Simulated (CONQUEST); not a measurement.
SnS2 (Berndtite-2T):

```xyz
6
Lattice="3.6390 0.0000 0.0000 0.0000 5.8680 0.0000 0.0000 0.0000 6.3029" Properties=species:S:1:pos:R:3 pbc="T T T"
Sn    1.7956    0.0265    3.1204
Sn    3.6151    0.0265    6.2719
S     0.0087    4.3950    2.0810
S     1.8282    4.3950    5.2324
S     1.8183    1.4353    1.0593
S     3.6378    1.4353    4.2108
```

The cell isn't the ideal one: atoms moved at random, drawn with an rms of 0.05 Å.

Base run:

| Property | Result |
| --- | --- |
| Program | CONQUEST 1.3 |
| Functional | PBE |
| Potentials or basis | PseudoDojo NC PBE, DZ, grid cutoff 120 Ha |
| k mesh | 7 × 5 × 4 |
| Occupations | fermi-dirac, width 0.05 eV |
| Spin | no spin polarisation |

Its results: band gap on the k mesh 1.40 eV; pressure 12.9 GPa; largest force 2.140 eV/Å.

Question: The run is repeated on the same cell with these changes: potentials or basis from PseudoDojo NC PBE, DZ, grid cutoff 120 Ha to PseudoDojo NC PBE, SZP, grid cutoff 120 Ha. What comes out?

Answer: Band gap on the k mesh 1.30 eV; pressure 8.5 GPa; largest force 1.663 eV/Å.

Caveats: the atomic basis is small; spin-orbit coupling is left out, which moves the levels of the heavy elements; an odd mesh through Γ misses points on the zone boundary, where band edges often lie; the basis of atomic orbitals isn't converged, which shifts pressures, moduli and gaps; the box holds several primitive cells, so bands are folded and the points are those of the box's own zone (some runs).

Of two timed runs behind this (PBE single point), the shorter took 18 s of wall time and the longer 21 s, on one thread of AMD EPYC 9R45 (Zen 5). Launch command: `Conquest`. The hosts were shared with other jobs.
